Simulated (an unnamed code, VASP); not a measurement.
# GaSe: VASP beside the unnamed code

INCAR

```
ALGO = Fast
EDIFF = 1E-7
ENCUT = 520
ISIF = 2
ISMEAR = -1
LASPH = T
LCHARG = F
LREAL = F
LWAVE = F
NBANDS = 48
NELM = 60
PREC = Accurate
SIGMA = 0.05
```

File KPOINTS:

```
k-points
0
Gamma
  6 6 2
```

Contents of POSCAR:

```
GaSe
1.0
    3.7420000000      0.0000000000      0.0000000000
   -1.8710000000      3.2406670610      0.0000000000
    0.0000000000      0.0000000000     15.9190000000
Se Ga
4 4
Direct
    0.6666666667      0.3333333333      0.4000000000
    0.3333333333      0.6666666667      0.9000000000
    0.6666666667      0.3333333333      0.1000000000
    0.3333333333      0.6666666667      0.6000000000
    0.6666666667      0.3333333333      0.8230000000
    0.3333333333      0.6666666667      0.3230000000
    0.6666666667      0.3333333333      0.6770000000
    0.3333333333      0.6666666667      0.1770000000
```

KPOINTS_OPT

```
path GMKGALHA,LM,KH
20
line-mode
reciprocal
 0.0000000000  0.0000000000  0.0000000000  G
 0.5000000000  0.0000000000  0.0000000000  M

 0.5000000000  0.0000000000  0.0000000000  M
 0.3333333333  0.3333333333  0.0000000000  K

 0.3333333333  0.3333333333  0.0000000000  K
 0.0000000000  0.0000000000  0.0000000000  G

 0.0000000000  0.0000000000  0.0000000000  G
 0.0000000000  0.0000000000  0.5000000000  A

 0.0000000000  0.0000000000  0.5000000000  A
 0.5000000000  0.0000000000  0.5000000000  L

 0.5000000000  0.0000000000  0.5000000000  L
 0.3333333333  0.3333333333  0.5000000000  H

 0.3333333333  0.3333333333  0.5000000000  H
 0.0000000000  0.0000000000  0.5000000000  A

 0.5000000000  0.0000000000  0.5000000000  L
 0.5000000000  0.0000000000  0.0000000000  M

 0.3333333333  0.3333333333  0.0000000000  K
 0.3333333333  0.3333333333  0.5000000000  H
```

Contents of input.yaml:

```yaml
crystal:
  lattice:
    - [3.742, 0.0, 0.0]
    - [-1.871, 3.240667061, 0.0]
    - [0.0, 0.0, 15.919]
  atoms:
    - { symbol: Se, position: [0.6666666667, 0.3333333333, 0.4] }
    - { symbol: Se, position: [0.3333333333, 0.6666666667, 0.9] }
    - { symbol: Se, position: [0.6666666667, 0.3333333333, 0.1] }
    - { symbol: Se, position: [0.3333333333, 0.6666666667, 0.6] }
    - { symbol: Ga, position: [0.6666666667, 0.3333333333, 0.823] }
    - { symbol: Ga, position: [0.3333333333, 0.6666666667, 0.323] }
    - { symbol: Ga, position: [0.6666666667, 0.3333333333, 0.677] }
    - { symbol: Ga, position: [0.3333333333, 0.6666666667, 0.177] }
hamiltonian:
  xc: lda
  pseudopotentials: { kind: paw }
kpoints:
  mp_grid: { grid: [6, 6, 2] }
  band_path:
    path:
      - [[0.0, 0.0, 0.0], [0.5, 0.0, 0.0], [0.3333333333, 0.3333333333, 0.0], [0.0, 0.0, 0.0], [0.0, 0.0, 0.5], [0.5, 0.0, 0.5], [0.3333333333, 0.3333333333, 0.5], [0.0, 0.0, 0.5]]
      - [[0.5, 0.0, 0.5], [0.5, 0.0, 0.0]]
      - [[0.3333333333, 0.3333333333, 0.0], [0.3333333333, 0.3333333333, 0.5]]
    npoints: 10
scf:
  occupations: { method: fermi_dirac, width: 0.05 }
  n_extra_bands: 20
output:
  forces: true
  stress: true
  eigenvalues: true
  fatbands: true
```

Alike in both runs: task band structure; functional LDA; k mesh 6 × 6 × 2; occupations fermi-dirac, width 0.05 eV; no spin polarisation.

|  | VASP | unnamed code |
| --- | --- | --- |
| version | VASP 6.6.1 | unnamed code |
| potentials or method | VASP PAW LDA potentials, release 64 (Se, Ga_d) | unnamed-code PAW |
| plane-wave cutoff (eV) | 520 | 420 |
| valence electrons in the cell | 76 | 116 |

|  | VASP | unnamed code | unnamed code less VASP |
| --- | --- | --- | --- |
| gap on the k mesh at the Fermi level (eV) | 0.99 | 0.98 | -0.012 |
| least direct gap on the mesh (eV) | 0.99 | 0.98 | -0.012 |
| gap along the band path (eV) | 0.99 | 0.98 | -0.012 |
| pressure (GPa) | -1.6 | -1.8 | -0.22 |
| largest component of the traceless stress (GPa) | 1.61 | 1.57 | -0.037 |
| rms of the force components (eV/Å) | 0.547 | 0.555 | +0.0076 |

Atom by atom the forces differ by 0.014 eV/Å (rms over components). The two sets of potentials don't hold the same shells in valence.

Caveats: forces of over 1 eV/Å show positions far from the minimum, so gaps and moduli don't describe the material at rest; the PAW data sets come from PBE, with cores solved anew for the run's functional, which leaves a small shift of forces and pressure (unnamed code).

How long it took:

|  | VASP | unnamed code |
| --- | --- | --- |
| wall time | not given | 19 s |
| run on | 1 core | 4 threads |
| processor | AMD EPYC 9R45 (Zen 5) | Arm Neoverse V2 |
| launch command | `mpirun -np 1 vasp_std > vasp.out` | `dft run input.yaml --threads 4 --pin off --max-ram 11264MiB --backend cpu --events-out ev --progress --plain --runs-dir out` |

Each run was timed once on a shared host, so it is rough. A time includes anything else that the run computed. The unnamed code was a development build.
